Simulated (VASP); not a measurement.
# Al3Cu2 (P-3m1) in VASP: further runs

Aim: see how the results for Al3Cu2 move with the level of theory and the settings. Levels: PBEsol, PBE. Tasks: single point, equation of state.

All numbers are computed with VASP 6.6.1; they aren't measurements. Logs are shortened: lines on timing, memory, paths and dates and some standing lists are left out, and cuts for length are marked.

**1. The crystal as given**

Symmetry: P-3m1, No. 164, trigonal system. The conventional cell has a = 4.092 Å, b = 4.092 Å, c = 4.993 Å, α = 90.00°, β = 90.00°, γ = 120.00°. Cu (site symmetry 3m) has 8 Al at 2.44 to 2.55 Å as nearest neighbours. Al (site symmetry 3m) has 5 Cu at 2.44 to 2.55 Å and 3 Al at 2.80 Å as nearest neighbours. Al (site symmetry -3m) is surrounded by 6 Cu at 2.49 Å.

The cell comes from a database or a generator and needn't be the stable form of this composition.

**2. Single point, PBEsol**

Contents of INCAR:

```
ALGO = Normal
EDIFF = 1E-7
ENCUT = 520
GGA = PS
ISIF = 2
ISMEAR = -1
KPAR = 2
LASPH = True
LCHARG = False
LREAL = False
LWAVE = False
NBANDS = 24
NELM = 60
PREC = Accurate
SIGMA = 0.05
```

Contents of KPOINTS:

```
k-points
0
Gamma
  8 8 6
```

Contents of POSCAR:

```
Al3Cu2
1.0
    4.0919516368      0.0000000000      0.0000000000
   -2.0459758184      3.5437340685      0.0000000000
    0.0000000000      0.0000000000      4.9927787000
Cu Al
2 3
Direct
    0.6666666667      0.3333333333      0.1604878700
    0.3333333333      0.6666666667      0.8395121300
    0.6666666667      0.3333333333      0.6500746500
    0.3333333333      0.6666666667      0.3499253500
    0.0000000000      0.0000000000      0.0000000000
```

Potentials or basis: VASP PAW PBE potentials, release 64 (Cu, Al).

Launch:

```sh
> cat potpaw_PBE.64/Cu/POTCAR potpaw_PBE.64/Al/POTCAR > POTCAR
> mpirun -np 2 vasp_std > vasp.out
```

OUTCAR:

```text
EDIFF = 1E-7
   ENCUT = 520
   GGA = PS
   ISIF = 2
   ISMEAR = -1
   LASPH = True
   LREAL = False
   NELM = 60
   PREC = Accurate

 ion  position               nearest neighbor table
   1  0.667  0.333  0.160-   3 2.44   5 2.49   5 2.49   5 2.49   4 2.54   4 2.54   4 2.54   3 2.55

   2  0.333  0.667  0.840-   4 2.44   5 2.49   5 2.49   5 2.49   3 2.54   3 2.54   3 2.54   4 2.55

   3  0.667  0.333  0.650-   1 2.44   2 2.54   2 2.54   2 2.54   1 2.55   4 2.80   4 2.80   4 2.80
                             5 2.94   5 2.94   5 2.94
   4  0.333  0.667  0.350-   2 2.44   1 2.54   1 2.54   1 2.54   2 2.55   3 2.80   3 2.80   3 2.80
                             5 2.94   5 2.94   5 2.94
   5  0.000  0.000  0.000-   1 2.49   2 2.49   2 2.49   1 2.49   1 2.49   2 2.49   3 2.94   4 2.94
                             3 2.94   4 2.94   3 2.94   4 2.94

  LATTYP: Found a hexagonal cell.
 ALAT       =     4.0919516368
 C/A-ratio  =     1.2201460680

  Lattice vectors:

 A1 = (   4.0919516368,   0.0000000000,   0.0000000000)
 A2 = (  -2.0459758184,   3.5437340685,   0.0000000000)
 A3 = (   0.0000000000,   0.0000000000,   4.9927787000)

Analysis of symmetry for initial positions (statically):
=====================================================================
 Subroutine PRICEL returns:
 Original cell was already a primitive cell.

 Routine SETGRP: Setting up the symmetry group for a
 hexagonal supercell.

 Subroutine GETGRP returns: Found 12 space group operations
 (whereof 12 operations were pure point group operations)
 out of a pool of 24 trial point group operations.

The static configuration has the point symmetry D_3d.

Analysis of symmetry for dynamics (positions and initial velocities):
=====================================================================
 Subroutine PRICEL returns:
 Original cell was already a primitive cell.

 Routine SETGRP: Setting up the symmetry group for a
 hexagonal supercell.

 Subroutine GETGRP returns: Found 12 space group operations
 (whereof 12 operations were pure point group operations)
 out of a pool of 24 trial point group operations.

The dynamic configuration has the point symmetry D_3d.

 Subroutine INISYM returns: Found 12 space group operations
 (whereof 12 operations are pure point group operations),
 and found     1 'primitive' translations

[... 99 lines left out ...]
   NELM   =     60;   NELMIN=  2; NELMDL= -5     # of ELM steps
   EDIFF  = 0.1E-06   stopping-criterion for ELM
   LREAL  =      F    real-space projection
   EDIFFG = 0.1E-05   stopping-criterion for IOM
   NSW    =      0    number of steps for IOM
   IBRION =     -1    ionic relax: 0-MD 1-quasi-New 2-CG
   NFREE  =      0    steps in history (QN), initial steepest desc. (CG)
   ISIF   =      2    stress and relaxation
   ISYM   =      2    0-nonsym 1-usesym 2-fastsym
   POTIM  = 0.5000    time-step for ionic-motion
   TEBEG  =    0.0;   TEEND  =   0.0 temperature during run
   PSTRESS=    0.0 pullay stress
   NELECT =      31.0000    total number of electrons
   NUPDOWN=      -1.0000    fix difference up-down
   EMIN   =  10.00;   EMAX   =-10.00  energy-range for DOS
   EFERMI =   0.00;   METHOD = LEGACY
   ISMEAR =    -1;   SIGMA  =   0.05  broadening in eV -4-tet -1-fermi 0-gaus
   EFERMI_NEDOS =   21; number of points for ismear=-14 and -15
   IALGO  =     38    algorithm
   IMIX   =      4    mixing-type and parameters
     AMIX     =   0.40;   BMIX     =  1.00
     AMIX_MAG =   1.60;   BMIX_MAG =  1.00
  volume/ion in A,a.u.               =      14.48        97.71
  Fermi-wavevector in a.u.,A,eV,Ry     =   1.233912  2.331755 20.715388  1.522538
  Thomas-Fermi vector in A             =   2.368623
   LORBIT       =      0    0 simple, 1 ext, 2 COOP (PROOUT), +10 PAW based schemes
   GGA     = PS    functional components
   LHFCALC =     F    Hartree Fock is set to
   AEXX    =    0.0000 exact exchange contribution
   IVDW    =     0    specifies the selected vdW correction
   LEPSILON=     F    determine dielectric tensor
   LRPA    =     F    only Hartree local field effects (RPA)
 non-spin polarized calculation
  energy-cutoff  :      520.00
  volume of cell :       72.40
 maximum number of plane-waves:      2010
   NGX = 15   NGY = 15   NGZ = 19

 number of electron      30.9999996 magnetization

 Free energy of the ion-electron system (eV)
  ---------------------------------------------------
  ext. energy  EPLUGINS =         0.00000000
  ---------------------------------------------------
  free energy    TOTEN  =       -21.72146476 eV

  energy without entropy =      -21.71280327  energy(sigma->0) =      -21.71713402

 E-fermi :   8.2896     XC(G=0): -11.0715

 val. band max:        8.2836897812   @ k =   0.3750  -0.0000   0.5000
 cond. band min:       8.3257128521   @ k =   0.0000   0.0000   0.1667
 fundamental gap:      0.0420230710
 Fermi energy:         8.2895723376

 k-point     1 :       0.0000    0.0000    0.0000
  band No.  band energies     occupation
      1      -2.9590      2.00000
      2       1.8610      2.00000
      3       2.4098      2.00000
      4       2.9518      2.00000
      5       2.9518      2.00000
      6       3.3088      2.00000
[... 637 lines left out ...]
     23      15.4987      0.00000
     24      17.0217      0.00000

 [... further k-points ...]

------------------------ aborting loop because EDIFF is reached ----------------------------------------

  FORCE on cell =-STRESS in cart. coord.  units (eV):
  Direction    XX          YY          ZZ          XY          YZ          ZX
  --------------------------------------------------------------------------------------
  -------------------------------------------------------------------------------------
  Total        0.2604222      0.2604222      0.1282697      0.0000000     -0.0000000      0.0000000
  in kB        5.7630803      5.7630803      2.8385774      0.0000000     -0.0000000      0.0000000
  external PRESSURE =       4.7882460 kB  Pullay stress =       0.0000000 kB

 VOLUME and BASIS-vectors are now :
 -----------------------------------------------------------------------------
  energy-cutoff  :      520.00
  volume of cell :       72.40
      direct lattice vectors                 reciprocal lattice vectors
     4.091951637  0.000000000  0.000000000     0.244382165  0.141094109  0.000000000
    -2.045975818  3.543734069  0.000000000     0.000000000  0.282188217  0.000000000
     0.000000000  0.000000000  4.992778700     0.000000000  0.000000000  0.200289270

 POSITION                                       TOTAL-FORCE (eV/Angst)
 -----------------------------------------------------------------------------------
      2.04598      1.18124      0.80128        -0.000000     -0.000000     -0.062455
     -0.00000      2.36249      4.19150        -0.000000      0.000000      0.062455
      2.04598      1.18124      3.24568        -0.000000     -0.000000     -0.050036
     -0.00000      2.36249      1.74710         0.000000      0.000000      0.050036
      0.00000      0.00000      0.00000        -0.000000      0.000000      0.000000
 -----------------------------------------------------------------------------------
    total drift:                               -0.000000      0.000000      0.000000

  FREE ENERGIE OF THE ION-ELECTRON SYSTEM (eV)
  ---------------------------------------------------
  free  energy   TOTEN  =       -21.7214647621 eV

  energy  without entropy=      -21.7128032713  energy(sigma->0) =      -21.71713402
```

OSZICAR:

```text
N       E                     dE             d eps       ncg     rms          rms(c)
DAV:   1     0.173271657548E+03    0.17327E+03   -0.12309E+04  2408   0.148E+03
DAV:   2    -0.158272103878E+02   -0.18910E+03   -0.17589E+03  2400   0.288E+02
DAV:   3    -0.263478958945E+02   -0.10521E+02   -0.99116E+01  3168   0.906E+01
DAV:   4    -0.266418425986E+02   -0.29395E+00   -0.29352E+00  3384   0.128E+01
DAV:   5    -0.266482614369E+02   -0.64188E-02   -0.64170E-02  3424   0.175E+00    0.207E+01
DAV:   6    -0.296168660348E+02   -0.29686E+01   -0.85478E+01  2848   0.259E+02    0.166E+01
DAV:   7    -0.219904711793E+02    0.76264E+01   -0.23685E+01  2928   0.109E+02    0.318E+00
DAV:   8    -0.217625595431E+02    0.22791E+00   -0.22943E+00  3960   0.321E+01    0.175E+00
DAV:   9    -0.217221560372E+02    0.40404E-01   -0.20444E-01  3800   0.955E+00    0.361E-01
DAV:  10    -0.217237015794E+02   -0.15455E-02   -0.14468E-02  3656   0.329E+00    0.369E-01
DAV:  11    -0.217214346780E+02    0.22669E-02   -0.59638E-03  3144   0.227E+00    0.652E-02
DAV:  12    -0.217214677156E+02   -0.33038E-04   -0.39260E-04  2904   0.181E-01    0.244E-02
DAV:  13    -0.217214667438E+02    0.97186E-06   -0.42899E-05  3896   0.152E-01    0.111E-02
DAV:  14    -0.217214651187E+02    0.16251E-05   -0.46316E-06  3776   0.492E-02    0.352E-03
DAV:  15    -0.217214648220E+02    0.29670E-06   -0.58811E-07  3496   0.167E-02    0.882E-04
DAV:  16    -0.217214647621E+02    0.59865E-07   -0.78506E-08  1800   0.722E-03
   1 F= -.21721465E+02 E0= -.21717134E+02  d E =-.866149E-02
```

stdout:

```text
POSCAR found type information on POSCAR CuAl
 POSCAR found :  2 types and       5 ions
 scaLAPACK will be used
 -----------------------------------------------------------------------------
|                                                                             |
|                                                                             |
|     You enforced a specific xc type in the INCAR file but a different       |
|     I HOPE YOU KNOW WHAT YOU ARE DOING!                                     |
|                                                                             |
 -----------------------------------------------------------------------------

 LDA part: xc-table for (Slater+PW92), standard interpolation
 POSCAR, INCAR and KPOINTS ok, starting setup
 FFT: planning ... GRIDC
 FFT: planning ... GRID_SOFT
 FFT: planning ... GRID
 WAVECAR not read
 entering main loop
```

Run time: 46 s. Hardware: 2 MPI ranks of Intel Xeon Platinum 8488C (Sapphire Rapids), shared host; peak memory 0.21 GiB.

What came out:

```
Free energy            : -21.7215 eV
Pressure               : 0.5 GPa
Largest force          : 0.062 eV/Å
Band gap on the k mesh : none (metal or under the smearing width)
```

Forces in eV/Å, atoms in the order of the input:
```
Cu   0.000  0.000 -0.062
Cu   0.000  0.000  0.062
Al   0.000  0.000 -0.050
Al   0.000  0.000  0.050
Al   0.000  0.000  0.000
```

Stress tensor (GPa, compression positive):
```
0.58 0.00 0.00
0.00 0.58 0.00
0.00 0.00 0.28
```

Levels at points of the mesh, in eV from the Fermi level:
```tsv
k point	band 13	band 14	band 15	band 16	band 17	band 18
(0.00, 0.00, 0.00)	-3.60	-0.14	-0.14	1.37	1.37	2.57
(0.50, 0.00, 0.00)	-3.01	-2.97	-2.54	-0.76	-0.05	0.41
(0.00, 0.00, 0.50)	1.23	1.23	1.36	1.36	1.81	2.46
(0.50, 0.00, 0.50)	-4.11	-3.50	-1.73	-0.14	0.79	0.98
```

Caveat: the PAW data sets were made with another functional, which shifts forces and pressure a little.

(Continued in part 2 of 3.)
